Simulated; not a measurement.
# TaRu: straining the crystal, a shear that moves c along a

How does TaRu answer a shear that moves c along a between +0 and +9 %? At each strain the cell is held and the atoms relax, within the symmetry that is left.

Program: an electronic-structure code. Level of theory: DFT r2SCAN, scalar-relativistic, plane waves, PAW. These are calculated values, not measurements.

1 further run of the same task is left out (set aside as unsound or not needed).

**1. Starting point**

It takes space group P4/mmm (No. 123, tetragonal). The conventional cell has a = 3.043 Å, b = 3.043 Å, c = 3.394 Å, α = 90.00°, β = 90.00°, γ = 90.00°. Around Ta (site symmetry 4/mmm) lie 8 Ru at 2.74 Å and 4 Ta at 3.04 Å. Ru (site symmetry 4/mmm) has 8 Ta at 2.74 Å and 4 Ru at 3.04 Å in its first shell of neighbours.

Structure file:

```cif
data_structure
_symmetry_space_group_name_H-M 'P 1'
_symmetry_Int_Tables_number 1
_cell_length_a 3.0434
_cell_length_b 3.0434
_cell_length_c 3.3936
_cell_angle_alpha 90.000
_cell_angle_beta 90.000
_cell_angle_gamma 90.000
_cell_volume 31.43
loop_
_atom_site_label
_atom_site_type_symbol
_atom_site_fract_x
_atom_site_fract_y
_atom_site_fract_z
_atom_site_occupancy
Ta1 Ta 0.50000 0.50000 0.50000 1
Ru1 Ru 0.00000 0.00000 0.00000 1
```

It is the result of an earlier relaxation at this level (volume 15.72 Å³/atom; gap on the mesh: none (metal)).

The unstrained cell was computed beforehand with the same settings: E(σ→0) = -15835.7298 eV for 2 atoms, gap none (metal).

**2. At +1.5 %**

The input, input.yaml:

```yaml
crystal:
  lattice:
    - [3.0433954986, 0.0, 0.0]
    - [0.0, 3.0433954986, 0.0]
    - [0.0509040425, 0.0, 3.3936028353]
  atoms:
    - { symbol: Ta, position: [0.5, 0.5, 0.5] }
    - { symbol: Ru, position: [0.0, 0.0, 0.0] }
basis:
  ecutwfc: 500
kpoints:
  mp_grid: { grid: [18, 18, 16] }
hamiltonian:
  xc: r2scan
scf:
  occupations: { method: gaussian, width: 0.1 }
output:
  forces: true
  stress: true
  eigenvalues: true
  write_density: true
  write_potential: true
  elf: true
  volumetric_format: npy
```

On the command line:

```bash
dft run input.yaml --threads 1 --pin off --max-ram 2560MiB --backend cpu --events-out ev --progress --plain --runs-dir out
```

Standard output:

```text
Warning: RAYON_NUM_THREADS=1 ignored (pool sized by the plan → 1); use --threads N
Engine: dft, x86_64-unknown-linux-gnu
Pseudopotentials: kind: paw
Pseudopotential: Ta, paw, valence charge 13, recommended cutoff 500 eV (meta_gga), Ta.paw
Pseudopotential: Ru, paw, valence charge 16, recommended cutoff 500 eV (meta_gga), Ru.paw
Functional definition: r2SCAN
  parameter k0 = 0.174
  parameter k1 = 0.065
  parameter a1 = 4.9479
  exchange = r2scan_x(k0 = k0, k1 = k1, a1 = a1)
  correlation = r2scan_c
Crystal: 2 atoms, lattice volume = 31.432 Å³
Basis set: ecut = 500 eV, 809 PW (Γ), exchange–correlation on 96×96×100 points (64 copies of the dense FFT grid, shifted against one another)
Bands: 19, of which v1, the nominal top of the filled ones, is band 15 counted from 1 (14 counted from 0)
Symmetry: 4 space group operations
Space group: P2/m (ITA 10), of the structure as read, at distance tolerance 3.2e-5 Å
k-points: 1460 of 5184
Non-local potential: Ta, projectors of the file, l = 0: 3, l = 1: 2, l = 2: 2, l = 3: 1
Non-local potential: Ru, projectors of the file, l = 0: 3, l = 1: 2, l = 2: 2, l = 3: 1
PAW form: soft (Blöchl's): semilocal exchange-correlation on the pseudo side does not see the compensation charge
PAW frozen core: Ta, regenerated for the run's functional (the file was generated under x = pbe(κ = 0.804, μ = 0.2195149727645171), c = pbe(β = 0.06672455060314922))
PAW frozen core: Ru, regenerated for the run's functional (the file was generated under x = pbe(κ = 0.804, μ = 0.2195149727645171), c = pbe(β = 0.06672455060314922))
PAW one-centre angular grid: Ta, 590 points (default); XC on 160 Gauss nodes
PAW one-centre angular grid: Ru, 590 points (default); XC on 160 Gauss nodes
Initial density: superposition of atomic densities (neutral atoms: chi_scale 0, normalization atom), corrected by the library's trained network
Initial wavefunctions: pseudopotential atomic-orbital guess
Functional: x = r2scan, c = r2scan; τ floored in thin density (d = 2e-4 eV/Å³)
SCF iter   1: F=—  HF=-15835.711633 eV  |F-HF|=—  |Δ(HF+E_count)|=         —  Δρ=8.48e-3  dr2=1.02e-2  dr2_τ=3.22e-2  ethr=1.77e-3  ⟨swp⟩=5.2  Hψ=123284  notcnv=0
preconditioner: auto → none  [metal: Δε(μ)=0.002 eV  Ē_g=5.920 eV  σ=0.100 eV  W_gap=0.01  n_scr=6 (ndim 8)  ℏωp=23.9 eV  f_vac=0.000  D(μ)=1.81/eV (n_scr^D=18)  sad-step TF]
SCF iter   2: F=—  HF=-15835.732276 eV  |F-HF|=—  |Δ(HF+E_count)|=   2.06e-2  Δρ=5.35e-3  dr2=6.33e-3  dr2_τ=3.04e-4  ethr=3.51e-5  ⟨swp⟩=2.1  Hψ=58463  notcnv=0
SCF iter   3: F=—  HF=-15835.742730 eV  |F-HF|=—  |Δ(HF+E_count)|=   1.05e-2  Δρ=1.19e-2  dr2=8.01e-2  dr2_τ=5.66e-3  ethr=2.18e-5  ⟨swp⟩=2.2  Hψ=45596  notcnv=0  recentre
SCF iter   4: F=—  HF=-15835.732621 eV  |F-HF|=—  |Δ(HF+E_count)|=   1.01e-2  Δρ=1.20e-3  dr2=3.51e-4  dr2_τ=4.66e-5  ethr=2.18e-5  ⟨swp⟩=2.7  Hψ=47153  notcnv=0
SCF iter   5: F=—  HF=-15835.732663 eV  |F-HF|=—  |Δ(HF+E_count)|=   4.27e-5  Δρ=4.59e-4  dr2=1.05e-4  dr2_τ=7.30e-6  ethr=1.21e-6  ⟨swp⟩=2.2  Hψ=39730  notcnv=0
SCF iter   6: F=—  HF=-15835.732663 eV  |F-HF|=—  |Δ(HF+E_count)|=   2.63e-7  Δρ=2.19e-4  dr2=2.46e-5  dr2_τ=5.74e-7  ethr=3.62e-7  ⟨swp⟩=1.0  Hψ=27394  notcnv=0
SCF iter   7: F=—  HF=-15835.732664 eV  |F-HF|=—  |Δ(HF+E_count)|=   9.94e-7  Δρ=6.43e-5  dr2=1.96e-6  dr2_τ=5.78e-8  ethr=8.48e-8  ⟨swp⟩=1.0  Hψ=27656  notcnv=0  defer=11
SCF iter   8: F=-15835.732664 eV  HF=-15835.732664 eV  |F-HF|=2.86e-8  |Δ(HF+E_count)|=   2.28e-8  Δρ=1.13e-5  dr2=4.57e-8  dr2_τ=2.94e-9  ethr=3.45e-10  ⟨swp⟩=8.7  Hψ=185873  notcnv=0
the search or the solves at the SCF's close seem to have found levels that the self-consistency loop had missed (the run counts 1). By its estimate they hold under 1e-12 electrons; where the run keeps them, the occupations were computed again with them
SCF 1 converged in 8 iterations: F = -15835.732664 eV  dr2 = 4.57e-8
SCF converged after 8 iterations
Free energy (F): -15835.732664 eV
Harris-Foulkes:  -15835.732664 eV  (|F-HF|=2.86e-8)
Internal energy: -15835.723696 eV  (E = F + TS)
E sigma→0 (E₀):  -15835.728180 eV
Entropy (-TS):   -0.008969 eV (-4.484 meV/atom)
Fermi energy:    21.514233 eV
--- Per-component energies (eV) ---
  E_band       = -197.168568
  E_kinetic    = 881.394117
  E_local      = -1914.523809  (includes V_loc(G=0)·N_el)
  E_nonlocal   = 357.226798
  E_hartree    = 643.599940
  E_xc         = -389.114343
  E_vxc        = -489.638933  (∫ρ·V_xc dr)
  E_paw        = -11901.868303  (= ΣΔE_a)
  E_vpaw       = -348.879756  (= ΣTr[D̂ρ^β])
  E_aug_tail   = 0.000160  (compensation charges beyond the density's cutoff)
  E_vtau       = 30.059160  (kinetic-family band-sum trace: ∫τ·v_τ [+ j·A + Jᵃ·Aᵃ] dr)
  E_ewald      = -3511.371019
  E_core_change = -1.067236  (= ΣΔE_core)
  E_smearing   = -0.008969  (= −TS)
  E_closure    = -0.000000  (closes the sum)
  Σ components = -15835.732664   (vs F -15835.732664, Δ=0.00e0)
--- Forces (eV/Å), atoms counted from 1 ---
  atom   1  Ta     0.00000000     0.00000000     0.00000000
  atom   2  Ru    -0.00000000     0.00000000    -0.00000000
  max |Σ_I F_I| component: 7.89e-31 eV/Å
--- Stress (GPa, compression-positive) ---
        0.230158      -0.000000      -1.084204
       -0.000000       0.210966      -0.000000
       -1.084205      -0.000000      -0.299020
  P = ⅓ Tr σ = 0.0474 GPa (0.474 kbar)
--- Band table (eV; the first three rows and the last of 1460) ---
  k-point 0: bands = ["-53.6732", "-48.8309", "-22.9009", "-22.8386", "-22.8345", "-14.5886", "-14.4441", "-14.4436", "12.3559", "15.3343", "15.5848", "18.9503", "18.9585", "19.8868", "22.0098", "23.4739", "25.9851", "26.1061", "26.1808"]
  k-point 1: bands = ["-53.6730", "-48.8309", "-22.9021", "-22.8381", "-22.8341", "-14.5967", "-14.4446", "-14.4441", "12.4353", "15.3882", "15.6246", "18.9625", "18.9701", "19.9070", "21.9120", "23.4598", "25.8361", "25.8752", "26.0532"]
  k-point 2: bands = ["-53.6724", "-48.8309", "-22.9057", "-22.8368", "-22.8331", "-14.6197", "-14.4461", "-14.4455", "12.6698", "15.5433", "15.7432", "18.9995", "19.0057", "19.9657", "21.6330", "23.4057", "25.3085", "25.3142", "25.8890"]
  k-point 1459: bands = ["-53.6397", "-48.7795", "-22.9900", "-22.9886", "-22.9004", "-14.8839", "-14.8832", "-14.6967", "17.2855", "17.7781", "17.7795", "18.0982", "18.7780", "18.7823", "21.1593", "21.9379", "25.5410", "26.9214", "29.6579"]
```

Wall time 4.5 min (1 thread of Intel Xeon at 2.50GHz (Skylake/Cascade Lake), shared host); peak memory 1.1 GiB.

Density in a lattice plane of the grid's cell (edges 3.04 and 3.39 Å, at 0.000 of the third edge), which holds Ru.

Ten even steps from ' ' (0.23 e/Å³) to '@' (10.05 e/Å³):
```
@@@@%%**==::..                  ..::==**%%@@
%%%%##++--::                      ..--++**##
++++==--::..                      ..::--==++
----::....                          ....::--
......                                    ..
                                            
                                            
                                            
                                            
                                            
                                            
                                            
                                            
                                            
....                                    ....
----::....                          ....::--
++++==--::..                      ..::--==++
%%##**++--..                      ::--++##%%
@@@@%%**==::..                  ..::==**%%@@
@@@@%%##++::..                  ..::++##%%@@
```
Columns run along the first of these edges and rows up along the second, over one cell in 22 and 20 even steps from the bottom left corner. Atoms in the plane (fractional): Ru at (0.00, 0.00).

ELF in the same plane.

Values, 12 rows by 10 columns:
```
0.45 0.61 0.57 0.24 0.25 0.42 0.26 0.24 0.57 0.61
0.62 0.61 0.46 0.25 0.34 0.47 0.35 0.25 0.45 0.61
0.37 0.35 0.30 0.32 0.44 0.50 0.44 0.32 0.29 0.35
0.21 0.24 0.32 0.41 0.46 0.46 0.45 0.40 0.32 0.24
0.29 0.33 0.40 0.43 0.40 0.37 0.39 0.42 0.39 0.33
0.35 0.38 0.42 0.40 0.36 0.33 0.36 0.40 0.42 0.38
0.29 0.33 0.39 0.42 0.39 0.37 0.40 0.43 0.40 0.33
0.21 0.24 0.32 0.40 0.45 0.46 0.46 0.41 0.32 0.24
0.37 0.35 0.29 0.32 0.44 0.50 0.44 0.32 0.30 0.35
0.62 0.61 0.45 0.25 0.35 0.47 0.34 0.25 0.46 0.61
0.45 0.61 0.57 0.24 0.26 0.42 0.25 0.24 0.57 0.61
0.14 0.49 0.58 0.24 0.22 0.40 0.22 0.24 0.58 0.49
```
Columns run along the first of these edges and rows up along the second, over one cell in 10 and 12 even steps from the bottom left corner. Atoms in the plane (fractional): Ru at (0.00, 0.00).

Both are smooth fields of the valence electrons: close to the nuclei they are not physical.

The highest ELF values outside the cores: 0.51 between the atoms, 1.7 Å from Ru.

The cell is held at each strain. Atoms start from the nearest strain of the same sign that is done. Symmetry fixes all atoms here, so a single point is enough.

**3. Strain +3.0 %**

input.yaml: that of step 2 with these lines changed.

```diff
@@ -4,3 +4,3 @@
     - [0.0, 3.0433954986, 0.0]
-    - [0.0509040425, 0.0, 3.3936028353]
+    - [0.1018080851, 0.0, 3.3936028353]
   atoms:
@@ -20,5 +20 @@
   eigenvalues: true
-  write_density: true
-  write_potential: true
-  elf: true
-  volumetric_format: npy
```

On the command line:

```bash
dft run input.yaml --threads 1 --pin off --max-ram 2560MiB --backend cpu --events-out ev --progress --plain --runs-dir out
```

Standard output, cut to the lines that bear on the results:

```text
Warning: RAYON_NUM_THREADS=1 ignored (pool sized by the plan → 1); use --threads N
[...]
[... 4 set-up lines as earlier in the session ...]
[...]
Crystal: 2 atoms, lattice volume = 31.432 Å³
Basis set: ecut = 500 eV, 809 PW (Γ), exchange–correlation on 96×96×100 points (64 copies of the dense FFT grid, shifted against one another)
Bands: 19, of which v1, the nominal top of the filled ones, is band 15 counted from 1 (14 counted from 0)
[... 2 set-up lines as earlier in the session ...]
k-points: 1460 of 5184
[...]
SCF converged after 8 iterations
Free energy (F): -15835.727969 eV
[...]
E sigma→0 (E₀):  -15835.723436 eV
Entropy (-TS):   -0.009064 eV (-4.532 meV/atom)
Fermi energy:    21.510146 eV
[...]
--- Forces (eV/Å), atoms counted from 1 ---
  atom   1  Ta     0.00000000     0.00000000     0.00000000
  atom   2  Ru     0.00000000     0.00000000     0.00000000
[...]
--- Stress (GPa, compression-positive) ---
        0.322282      -0.000000      -2.103547
       -0.000000       0.152492      -0.000000
       -2.103549      -0.000000      -0.046215
  P = ⅓ Tr σ = 0.1429 GPa (1.429 kbar)
--- Band table (eV; the first three rows and the last of 1460) ---
  k-point 0: bands = ["-53.6722", "-48.8305", "-22.9098", "-22.8387", "-22.8243", "-14.5894", "-14.4445", "-14.4420", "12.3571", "15.3344", "15.5827", "18.9136", "18.9445", "19.9173", "22.0242", "23.4800", "25.8983", "26.0987", "26.2777"]
[...]
```

Wall time 4 min (1 thread of Intel Xeon at 2.50GHz (Skylake/Cascade Lake), shared host); peak memory 1.1 GiB.

**4. Strain +4.5 %**

input.yaml: that of step 3 with these lines changed.

```diff
@@ -4,3 +4,3 @@
     - [0.0, 3.0433954986, 0.0]
-    - [0.1018080851, 0.0, 3.3936028353]
+    - [0.1527121276, 0.0, 3.3936028353]
   atoms:
```

On the command line:

```bash
dft run input.yaml --threads 1 --pin off --max-ram 2560MiB --backend cpu --events-out ev --progress --plain --runs-dir out
```

Standard output, cut to the lines that bear on the results:

```text
Warning: RAYON_NUM_THREADS=1 ignored (pool sized by the plan → 1); use --threads N
[...]
[... 4 set-up lines as earlier in the session ...]
[...]
Crystal: 2 atoms, lattice volume = 31.432 Å³
Basis set: ecut = 500 eV, 805 PW (Γ), exchange–correlation on 96×96×100 points (64 copies of the dense FFT grid, shifted against one another)
Bands: 19, of which v1, the nominal top of the filled ones, is band 15 counted from 1 (14 counted from 0)
[... 2 set-up lines as earlier in the session ...]
k-points: 1460 of 5184
[...]
SCF converged after 9 iterations
Free energy (F): -15835.720227 eV
[...]
E sigma→0 (E₀):  -15835.715742 eV
Entropy (-TS):   -0.008970 eV (-4.485 meV/atom)
Fermi energy:    21.503139 eV
[...]
--- Forces (eV/Å), atoms counted from 1 ---
  atom   1  Ta     0.00000000     0.00000000     0.00000000
  atom   2  Ru     0.00000000     0.00000000    -0.00000000
[...]
--- Stress (GPa, compression-positive) ---
        0.493458      -0.000000      -3.174433
       -0.000000       0.064534      -0.000000
       -3.174434      -0.000000       0.335441
  P = ⅓ Tr σ = 0.2978 GPa (2.978 kbar)
--- Band table (eV; the first three rows and the last of 1460) ---
  k-point 0: bands = ["-53.6708", "-48.8299", "-22.9215", "-22.8390", "-22.8114", "-14.5910", "-14.4450", "-14.4397", "12.3591", "15.3341", "15.5795", "18.8571", "18.9212", "19.9631", "22.0477", "23.4899", "25.8137", "26.0863", "26.3792"]
[...]
```

Wall time 4 min (1 thread of Intel Xeon at 2.50GHz (Skylake/Cascade Lake), shared host); peak memory 1.1 GiB.

**5. Strain +6.0 %**

input.yaml: that of step 4 with these lines changed.

```diff
@@ -4,3 +4,3 @@
     - [0.0, 3.0433954986, 0.0]
-    - [0.1527121276, 0.0, 3.3936028353]
+    - [0.2036161701, 0.0, 3.3936028353]
   atoms:
```

On the command line:

```bash
dft run input.yaml --threads 1 --pin off --max-ram 2560MiB --backend cpu --events-out ev --progress --plain --runs-dir out
```

Standard output, cut to the lines that bear on the results:

```text
Warning: RAYON_NUM_THREADS=1 ignored (pool sized by the plan → 1); use --threads N
[...]
[... 4 set-up lines as earlier in the session ...]
[...]
Crystal: 2 atoms, lattice volume = 31.432 Å³
Basis set: ecut = 500 eV, 807 PW (Γ), exchange–correlation on 96×96×100 points (64 copies of the dense FFT grid, shifted against one another)
Bands: 19, of which v1, the nominal top of the filled ones, is band 15 counted from 1 (14 counted from 0)
[... 2 set-up lines as earlier in the session ...]
k-points: 1460 of 5184
[...]
SCF iter   1: F=—  HF=-15835.687969 eV  |F-HF|=—  |Δ(HF+E_count)|=         —  Δρ=8.77e-3  dr2=1.06e-2  dr2_τ=3.21e-2  ethr=1.77e-3  ⟨swp⟩=5.2  Hψ=123548  notcnv=0
[...]
SCF iter   9: F=-15835.709202 eV  HF=-15835.709202 eV  |F-HF|=1.52e-9  |Δ(HF+E_count)|=   3.63e-9  Δρ=2.76e-6  dr2=2.94e-9  dr2_τ=9.83e-11  ethr=3.45e-10  ⟨swp⟩=5.7  Hψ=100172  notcnv=0
[...]
SCF converged after 9 iterations
Free energy (F): -15835.709202 eV
[...]
E sigma→0 (E₀):  -15835.704769 eV
Entropy (-TS):   -0.008867 eV (-4.433 meV/atom)
Fermi energy:    21.495541 eV
[...]
--- Forces (eV/Å), atoms counted from 1 ---
  atom   1  Ta     0.00000000     0.00000000     0.00000000
  atom   2  Ru     0.00000000     0.00000000     0.00000000
[...]
--- Stress (GPa, compression-positive) ---
        0.651435       0.000000      -4.329162
        0.000000       0.043557       0.000000
       -4.329164       0.000000       0.836010
  P = ⅓ Tr σ = 0.5103 GPa (5.103 kbar)
--- Band table (eV; the first three rows and the last of 1460) ---
  k-point 0: bands = ["-53.6690", "-48.8288", "-22.9340", "-22.8394", "-22.7977", "-14.5928", "-14.4452", "-14.4367", "12.3618", "15.3330", "15.5759", "18.7858", "18.8892", "20.0192", "22.0799", "23.5038", "25.7323", "26.0696", "26.4843"]
[...]
```

It took 3.3 min on 1 thread of Intel Xeon at 2.50GHz (Skylake/Cascade Lake), shared host; peak memory 1.1 GiB.

**6. Strain +9.0 %**

input.yaml: that of step 5 with these lines changed.

```diff
@@ -4,3 +4,3 @@
     - [0.0, 3.0433954986, 0.0]
-    - [0.2036161701, 0.0, 3.3936028353]
+    - [0.3054242552, 0.0, 3.3936028353]
   atoms:
```

On the command line:

```bash
dft run input.yaml --threads 1 --pin off --max-ram 2560MiB --backend cpu --events-out ev --progress --plain --runs-dir out
```

Standard output, cut to the lines that bear on the results:

```text
Warning: RAYON_NUM_THREADS=1 ignored (pool sized by the plan → 1); use --threads N
[...]
[... 4 set-up lines as earlier in the session ...]
[...]
Crystal: 2 atoms, lattice volume = 31.432 Å³
Basis set: ecut = 500 eV, 801 PW (Γ), exchange–correlation on 96×96×100 points (64 copies of the dense FFT grid, shifted against one another)
Bands: 19, of which v1, the nominal top of the filled ones, is band 15 counted from 1 (14 counted from 0)
[... 2 set-up lines as earlier in the session ...]
k-points: 1460 of 5184
[...]
SCF iter   1: F=—  HF=-15835.655065 eV  |F-HF|=—  |Δ(HF+E_count)|=         —  Δρ=9.08e-3  dr2=1.12e-2  dr2_τ=3.20e-2  ethr=1.77e-3  ⟨swp⟩=5.2  Hψ=123628  notcnv=0
[...]
SCF iter   9: F=-15835.676505 eV  HF=-15835.676505 eV  |F-HF|=1.30e-9  |Δ(HF+E_count)|=   2.03e-9  Δρ=2.71e-6  dr2=2.72e-9  dr2_τ=7.57e-11  ethr=3.45e-10  ⟨swp⟩=5.9  Hψ=102657  notcnv=0
[...]
SCF converged after 9 iterations
Free energy (F): -15835.676505 eV
[...]
E sigma→0 (E₀):  -15835.672254 eV
Entropy (-TS):   -0.008502 eV (-4.251 meV/atom)
Fermi energy:    21.484156 eV
[...]
--- Forces (eV/Å), atoms counted from 1 ---
  atom   1  Ta     0.00000000     0.00000000     0.00000000
  atom   2  Ru    -0.00000000     0.00000000     0.00000000
[...]
--- Stress (GPa, compression-positive) ---
        0.806535      -0.000000      -6.834099
       -0.000000       0.339580      -0.000000
       -6.834100      -0.000000       2.217282
  P = ⅓ Tr σ = 1.1211 GPa (11.211 kbar)
--- Band table (eV; the first three rows and the last of 1460) ---
  k-point 0: bands = ["-53.6646", "-48.8253", "-22.9586", "-22.8413", "-22.7701", "-14.5961", "-14.4454", "-14.4293", "12.3696", "15.3255", "15.5705", "18.6143", "18.8017", "20.1465", "22.1674", "23.5445", "25.5788", "26.0242", "26.7044"]
[...]
```

It took 3.2 min on 1 thread of Intel Xeon at 2.50GHz (Skylake/Cascade Lake), shared host; peak memory 1.1 GiB.

**7. Energy and stress against strain (a metal throughout)**

Lengths are those of the vectors of the cell that was run; stresses in GPa:

| strain (%) | ΔE (meV/atom) | a (Å) | b (Å) | c (Å) | σxx | σyy | σzz | σyz | σxz | σxy |
| --- | --- | --- | --- | --- | --- | --- | --- | --- | --- | --- |
| +0.0 | 0.0 | 3.043 | 3.043 | 3.394 | 0.21 | 0.21 | -0.39 | 0.00 | 0.00 | 0.00 |
| +1.5 | 0.8 | 3.043 | 3.043 | 3.394 | 0.23 | 0.21 | -0.30 | 0.00 | -1.08 | 0.00 |
| +3.0 | 3.2 | 3.043 | 3.043 | 3.395 | 0.32 | 0.15 | -0.05 | 0.00 | -2.10 | 0.00 |
| +4.5 | 7.1 | 3.043 | 3.043 | 3.397 | 0.49 | 0.06 | 0.34 | 0.00 | -3.17 | 0.00 |
| +6.0 | 12.5 | 3.043 | 3.043 | 3.400 | 0.65 | 0.04 | 0.84 | 0.00 | -4.33 | 0.00 |
| +9.0 | 28.8 | 3.043 | 3.043 | 3.407 | 0.81 | 0.34 | 2.22 | 0.00 | -6.83 | 0.00 |

ΔE is over the unstrained cell. Stress in GPa, positive in compression, on the Cartesian axes of the input. 

**8. Summary of results**

| quantity | value |
| --- | --- |
| largest energy cost | 28.8 meV/atom at +9.0 % |
| (1/V) d²E/dε², parabola through all points | 74 GPa |

A parabola through all points has a curvature of 74 GPa, a rough value of the shear constant of this plane and direction. On this cell's mesh the unstrained reference holds a stress of up to 0.39 GPa. Spin-orbit coupling is left out for Ta.
